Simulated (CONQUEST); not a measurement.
Crystal: YSn3.

```
CELL_PARAMETERS angstrom
4.70033 0.00000 0.00000
0.00000 4.70033 0.00000
0.00000 0.00000 4.70033
ATOMIC_POSITIONS crystal
Sn 0.50000 0.50000 0.00000
Sn 0.50000 0.00000 0.50000
Sn 0.00000 0.50000 0.50000
Y 0.00000 0.00000 0.00000
```

The cell is a database's computed one.

* Program: CONQUEST 1.3
* Task: single point
* Functional: PBE
* Potentials or basis: PseudoDojo NC PBE, SZ, grid cutoff 120 Ha
* k mesh: 5 × 5 × 5
* Occupations: fermi-dirac, width 0.05 eV
* Spin: no spin polarisation

On this cell: pressure 5.5 GPa; largest force zero by symmetry; band gap on the k mesh none (metal or under the smearing width).

The same run follows on a disturbed copy (atoms moved at random, drawn with an rms of 0.05 Å):

```
CELL_PARAMETERS angstrom
4.70033 0.00000 0.00000
0.00000 4.70033 0.00000
0.00000 0.00000 4.70033
ATOMIC_POSITIONS crystal
Sn 0.48791 0.50027 0.00810
Sn 0.49578 0.00481 0.50834
Sn 0.99486 0.49915 0.50088
Y 0.00706 0.01381 0.00191
```

Question: What changes?

Answer: The energy (extrapolated to zero smearing) moves by +7.5 meV/atom; pressure 5.7 GPa; largest force 0.468 eV/Å; band gap on the k mesh none (metal or under the smearing width).

Forces in eV/Å, atoms in the order of the input:
```
Sn   0.330  0.249 -0.037
Sn   0.173 -0.187 -0.078
Sn  -0.158  0.266  0.078
Y   -0.338 -0.323  0.025
```

Stress tensor (GPa, compression positive):
```
 5.63  0.08 -0.03
 0.08  5.66  0.03
-0.03  0.03  5.77
```

Caveats: the atomic basis is small; the basis of atomic orbitals isn't converged, which shifts pressures, moduli and gaps.

Of two timed runs behind this (PBE single point), the shorter took 20 s of wall time and the longer 22 s, on one thread of Intel Xeon Platinum 8488C (Sapphire Rapids). Launch command: `OMP_NUM_THREADS=1 Conquest`. The hosts were shared, so the times are rough.
